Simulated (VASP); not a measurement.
Here is a VASP 6.6.1 calculation.

Contents of INCAR:

```
PREC = Accurate
ENCUT = 600
EDIFF = 1E-6
ISMEAR = -1
SIGMA = 0.05
LREAL = F
LASPH = T
NELM = 80
ALGO = Normal
ISIF = 3
LWAVE = F
LCHARG = F
GGA = AM
IBRION = 2
NSW = 60
EDIFFG = -0.01
```

The input KPOINTS:

```
regular mesh
0
Gamma
  9 9 9
```

POSCAR

```
ScS
1.0
    0.0000000000      2.5830000000      2.5830000000
    2.5830000000      0.0000000000      2.5830000000
    2.5830000000      2.5830000000      0.0000000000
Sc S
1 1
Direct
    0.5000000000      0.5000000000      0.5000000000
    0.0000000000      0.0000000000      0.0000000000
```

Potentials or basis: VASP PAW PBE potentials, release 64 (Sc_sv, S).

Launch:

```bash
$ cat potpaw_PBE.64/Sc_sv/POTCAR potpaw_PBE.64/S/POTCAR > POTCAR
$ mpirun -np 1 vasp_std > vasp.out
```

Question: What does it give for the band gap on the k mesh?

Answer: None (metal or under the smearing width).

Question: What does it give for the space group after relaxing (to 0.05 Å)?

Answer: Fm-3m (No. 225).

Step by step:
```tsv
step	energy change (eV)	largest force (eV/Å)	pressure (GPa)	volume (Å³)
1	0.0000	0.0000	-0.76	34.47
2	-0.0003	0.0000	0.53	34.06
3	-0.0006	0.0000	0.01	34.23
```

Caveat: the PAW data sets were made with another functional, which shifts forces and pressure a little.

Timing: the AM05 cell relaxation behind this (2 atoms in its input) took 24 s of wall time on one MPI rank of Intel Xeon 6975P-C (Granite Rapids). The host was shared with other jobs, which can slow a run.
